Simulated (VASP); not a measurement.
Crystal: AgBr.

```
Ag Br
1.0
     0.00000    2.87015    2.87015
     2.87015    0.00000    2.87015
     2.87015    2.87015    0.00000
Ag Br
1 1
Cartesian
  0.0000 0.0000 0.0000
  2.8702 2.8702 2.8702
```

Program: VASP 6.6.1. Alike in all runs: no spin polarisation; cell as given; cutoff (eV) 520.

Task: Order these runs on this cell by their pressure, lowest first.
A. level r2SCAN-EpsX; potentials or basis VASP PAW PBE potentials, release 64 (Ag, Br); k mesh 4 × 4 × 4; smearing gaussian 0.05 eV; grid for exact exchange (PRECFOCK) Normal; exchange at q = 0 truncated; share of exact exchange 0.1638; mesh quality coarse
B. level PBEsol; potentials or basis VASP PAW PBE potentials, release 64 (Ag, Br); k mesh 8 × 8 × 8; smearing gaussian 0.02 eV; ladder free; mesh quality not flagged
C. level LDA; potentials or basis VASP PAW LDA potentials, release 54 (Ag, Br); k mesh 8 × 8 × 8; smearing gaussian 0.02 eV; mesh quality not flagged

Result: C (-4.1 GPa), B (-1.7 GPa), A (1.4 GPa).

Caveats: some runs use coarse meshes; the PAW data sets were made with another functional, which shifts forces and pressure a little (some runs).

Run times: 3 timed runs behind this (inputs of 2 atoms) needed 7.9 s to 8.9 min of wall time each, on one MPI rank of AMD EPYC 9R45 (Zen 5) or Intel Xeon Platinum 8488C (Sapphire Rapids). The hosts were shared with other jobs.
